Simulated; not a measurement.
# Ta2C (P-3m1): further runs, part 2 of 2

The steps go on from the part before.

## Step 3: Single point, RPBE+D4+U, spin-orbit coupling, no magnetisation, 12.95 Å³/atom (volume scaled by 0.94)

input.yaml reads:

```yaml
crystal:
  lattice:
    - [3.0424964951, 0.0, 0.0]
    - [-1.5212482475, 2.6348792556, 0.0]
    - [0.0, 0.0, 4.8454247282]
  atoms:
    - { symbol: Ta, position: [0.6666666667, 0.3333333333, 0.74799] }
    - { symbol: Ta, position: [0.3333333333, 0.6666666667, 0.25201] }
    - { symbol: C, position: [0.0, 0.0, 0.0] }
hamiltonian:
  xc: rpbe
  pseudopotentials: { kind: nc_fr, accuracy: stringent }
  dispersion: d4
  hubbard:
    sites: [{ species: Ta, l: d, u_eff: 1.0 }]
    projectors: atomic
    double_counting: fll
magnetization:
  noncollinear: true
  spin_orbit: true
kpoints:
  mp_grid: { grid: [10, 10, 6] }
scf:
  occupations: { method: fermi_dirac, width: 0.05 }
output:
  forces: true
  stress: true
  eigenvalues: true
```

Potentials or basis: PseudoDojo stringent (PBE files).

On the command line:

```console
> dft run input.yaml --threads 2 --pin off --max-ram 5120MiB --backend cpu --events-out ev --progress --plain --runs-dir out
```

The program printed:

```text
Warning: RAYON_NUM_THREADS=2 ignored (pool sized by the plan → 2); use --threads N
Engine: dft, x86_64-unknown-linux-gnu
[... 76 lines left out ...]
  k-point 2: bands = ["-43.0767", "-43.0767", "-43.0439", "-43.0439", "-15.9152", "-15.9152", "-15.7745", "-15.7745", "-7.5061", "-7.5061", "-7.0278", "-7.0278", "-6.9628", "-6.9628", "-6.8822", "-6.8822", "4.0443", "4.0443", "4.0450", "4.0450", "4.0599", "4.0599", "4.0661", "4.0661", "4.0778", "4.0778", "4.0782", "4.0782", "6.0109", "6.0109", "6.0124", "6.0124", "6.0307", "6.0307", "6.0354", "6.0354", "6.0518", "6.0518", "6.0600", "6.0600", "6.0604", "6.0604", "6.0624", "6.0624", "11.4826", "11.4826", "16.5595", "16.5595", "20.1806", "20.1806", "20.2859", "20.2859", "21.9118", "21.9118", "23.2878", "23.2878", "24.0428", "24.0428", "24.4561", "24.4561", "26.7202", "26.7202", "26.9442", "26.9442", "28.0087", "28.0087", "28.0769", "28.0769", "28.6111", "28.6111"]
  k-point 71: bands = ["-43.0056", "-43.0056", "-43.0038", "-43.0038", "-16.0281", "-16.0281", "-16.0134", "-16.0134", "-7.7730", "-7.7730", "-7.6112", "-7.6112", "-7.3178", "-7.3178", "-7.1041", "-7.1041", "4.0435", "4.0435", "4.0442", "4.0442", "4.0615", "4.0615", "4.0664", "4.0664", "4.0803", "4.0803", "4.0808", "4.0808", "6.0183", "6.0183", "6.0215", "6.0215", "6.0296", "6.0296", "6.0385", "6.0385", "6.0441", "6.0441", "6.0474", "6.0474", "6.0646", "6.0646", "6.0676", "6.0676", "12.8916", "12.8916", "18.1543", "18.1543", "18.4665", "18.4665", "19.9541", "19.9541", "22.7051", "22.7051", "22.9438", "22.9438", "23.1806", "23.1806", "25.4896", "25.4896", "26.4638", "26.4638", "27.7976", "27.7976", "29.4876", "29.4876", "30.2704", "30.2704", "31.9557", "31.9557"]
Occupation matrices written to <dir>
```

It took 82 s on 2 threads of Intel Xeon 6975P-C (Granite Rapids), shared host; peak memory 4.4 GiB.

Results:

```yaml
Free_energy: -17814.5059 eV
Pressure: 18.4 GPa
Largest_force: 0.835 eV/Å
Band_gap_on_the_k_mesh: none (metal or under the smearing width)
```

Caveat: the potentials were made for another functional, which shifts forces and pressure; U without spin polarisation on a metal has little footing; pairwise dispersion overbinds metals, which lowers pressure and volume; the U is typed as a test and isn't derived for this compound.

## Step 4: Single point, RPBE+D4+U, spin-orbit coupling, no magnetisation, 13.22 Å³/atom (volume scaled by 0.96)

input.yaml: that of step 3 with these lines changed.

```diff
@@ -2,5 +2,5 @@
   lattice:
-    - [3.0424964951, 0.0, 0.0]
-    - [-1.5212482475, 2.6348792556, 0.0]
-    - [0.0, 0.0, 4.8454247282]
+    - [3.0639232327, 0.0, 0.0]
+    - [-1.5319616163, 2.6534353547, 0.0]
+    - [0.0, 0.0, 4.8795485618]
   atoms:
@@ -28 +28,5 @@
   eigenvalues: true
+  write_density: true
+  write_potential: true
+  elf: true
+  volumetric_format: npy
```

On the command line:

```console
> dft run input.yaml --threads 2 --pin off --max-ram 5120MiB --backend cpu --events-out ev --progress --plain --runs-dir out
```

Run time: 2 min. Hardware: 2 threads of Intel Xeon 6975P-C (Granite Rapids), shared host; peak memory 4.5 GiB.

It converged, with:

```
Free energy            : -17814.5822 eV
Pressure               : 11.3 GPa
Largest force          : 0.622 eV/Å
Band gap on the k mesh : none (metal or under the smearing width)
```

Caveat: the potentials were made for another functional, which shifts forces and pressure; U without spin polarisation on a metal has little footing; pairwise dispersion overbinds metals, which lowers pressure and volume; the U is typed as a test and isn't derived for this compound.

## Step 5: Single point, RPBE+D4+U, spin-orbit coupling, no magnetisation, 13.50 Å³/atom (volume scaled by 0.98)

input.yaml: that of step 4 with these lines changed.

```diff
@@ -2,5 +2,5 @@
   lattice:
-    - [3.0639232327, 0.0, 0.0]
-    - [-1.5319616163, 2.6534353547, 0.0]
-    - [0.0, 0.0, 4.8795485618]
+    - [3.0850544055, 0.0, 0.0]
+    - [-1.5425272027, 2.6717354872, 0.0]
+    - [0.0, 0.0, 4.9132016843]
   atoms:
@@ -28,5 +28 @@
   eigenvalues: true
-  write_density: true
-  write_potential: true
-  elf: true
-  volumetric_format: npy
```

On the command line:

```console
> dft run input.yaml --threads 2 --pin off --max-ram 5120MiB --backend cpu --events-out ev --progress --plain --runs-dir out
```

Run time: 93 s. Hardware: 2 threads of Intel Xeon 6975P-C (Granite Rapids), shared host; peak memory 4.5 GiB.

The run converged. Its results:

```yaml
Free_energy: -17814.6238 eV
Pressure: 4.9 GPa
Largest_force: 0.425 eV/Å
Band_gap_on_the_k_mesh: none (metal or under the smearing width)
```

Caveat: the potentials were made for another functional, which shifts forces and pressure; U without spin polarisation on a metal has little footing; pairwise dispersion overbinds metals, which lowers pressure and volume; the U is typed as a test and isn't derived for this compound.

## Step 6: Single point, RPBE+D4+U, spin-orbit coupling, no magnetisation, 13.77 Å³/atom

input.yaml: that of step 5 with these lines changed.

```diff
@@ -2,5 +2,5 @@
   lattice:
-    - [3.0850544055, 0.0, 0.0]
-    - [-1.5425272027, 2.6717354872, 0.0]
-    - [0.0, 0.0, 4.9132016843]
+    - [3.1059, 0.0, 0.0]
+    - [-1.55295, 2.6897883016, 0.0]
+    - [0.0, 0.0, 4.9464]
   atoms:
```

Potentials or basis: PseudoDojo stringent (PBE files).

On the command line:

```console
> dft run input.yaml --threads 2 --pin off --max-ram 5120MiB --backend cpu --events-out ev --progress --plain --runs-dir out
```

Wall time 94 s (2 threads of Intel Xeon 6975P-C (Granite Rapids), shared host); peak memory 4.6 GiB.

It converged, with:

* Free energy: -17814.6343 eV
* Pressure: -0.8 GPa
* Largest force: 0.243 eV/Å
* Band gap on the k mesh: none (metal or under the smearing width)

Caveat: the potentials were made for another functional, which shifts forces and pressure; U without spin polarisation on a metal has little footing; pairwise dispersion overbinds metals, which lowers pressure and volume; the U is typed as a test and isn't derived for this compound.

## Step 7: Single point, RPBE+D4+U, spin-orbit coupling, no magnetisation, 14.05 Å³/atom (volume scaled by 1.02)

input.yaml: that of step 6 with these lines changed.

```diff
@@ -2,5 +2,5 @@
   lattice:
-    - [3.1059, 0.0, 0.0]
-    - [-1.55295, 2.6897883016, 0.0]
-    - [0.0, 0.0, 4.9464]
+    - [3.1264694736, 0.0, 0.0]
+    - [-1.5632347368, 2.7076019883, 0.0]
+    - [0.0, 0.0, 4.9791585706]
   atoms:
@@ -28 +28,5 @@
   eigenvalues: true
+  write_density: true
+  write_potential: true
+  elf: true
+  volumetric_format: npy
```

On the command line:

```console
> dft run input.yaml --threads 2 --pin off --max-ram 5120MiB --backend cpu --events-out ev --progress --plain --runs-dir out
```

It took 2.1 min on 2 threads of Intel Xeon 6975P-C (Granite Rapids), shared host; peak memory 4.6 GiB.

It converged, with:

```yaml
Free_energy: -17814.6167 eV
Pressure: -6.0 GPa
Largest_force: 0.076 eV/Å
Band_gap_on_the_k_mesh: none (metal or under the smearing width)
```

Caveat: the potentials were made for another functional, which shifts forces and pressure; U without spin polarisation on a metal has little footing; pairwise dispersion overbinds metals, which lowers pressure and volume; the U is typed as a test and isn't derived for this compound.

## Step 8: Single point, RPBE+D4+U, spin-orbit coupling, no magnetisation, 14.33 Å³/atom (volume scaled by 1.04)

input.yaml: that of step 7 with these lines changed.

```diff
@@ -2,5 +2,5 @@
   lattice:
-    - [3.1264694736, 0.0, 0.0]
-    - [-1.5632347368, 2.7076019883, 0.0]
-    - [0.0, 0.0, 4.9791585706]
+    - [3.1467717923, 0.0, 0.0]
+    - [-1.5733858962, 2.7251843121, 0.0]
+    - [0.0, 0.0, 5.0114916751]
   atoms:
@@ -28,5 +28 @@
   eigenvalues: true
-  write_density: true
-  write_potential: true
-  elf: true
-  volumetric_format: npy
```

On the command line:

```console
> dft run input.yaml --threads 2 --pin off --max-ram 5120MiB --backend cpu --events-out ev --progress --plain --runs-dir out
```

Run time: 87 s. Hardware: 2 threads of Intel Xeon 6975P-C (Granite Rapids), shared host; peak memory 4.6 GiB.

Results (log left out):

| Quantity | Value |
| --- | --- |
| Free energy | -17814.5738 eV |
| Pressure | -10.6 GPa |
| Largest force | 0.079 eV/Å |
| Band gap on the k mesh | none (metal or under the smearing width) |

Caveat: the potentials were made for another functional, which shifts forces and pressure; U without spin polarisation on a metal has little footing; pairwise dispersion overbinds metals, which lowers pressure and volume; the U is typed as a test and isn't derived for this compound.

## Step 9: Equation of state, RPBE+D4+U, spin-orbit coupling, no magnetisation

Potentials or basis: PseudoDojo stringent.

This step only gathers the single runs of the series.

Results:

```yaml
Equilibrium_volume: 13.74 Å³/atom
Bulk_modulus_at_fixed_shape_and_positions: 275 GPa
Pressure_derivative_of_the_bulk_modulus: 4.2
```

Energy against volume, from the lowest point:
```csv
volume (Å³/atom),energy (meV/atom)
12.948,42.80
13.223,17.39
13.499,3.50
13.774,0.00
14.050,5.87
14.325,20.18
```

Caveat: the potentials were made for another functional, which shifts forces and pressure; the cell was scaled at fixed shape and fractional positions, which overstates the stiffness of a crystal with free parameters, most of all of layers and chains; the U is typed as a test and isn't derived for this compound.
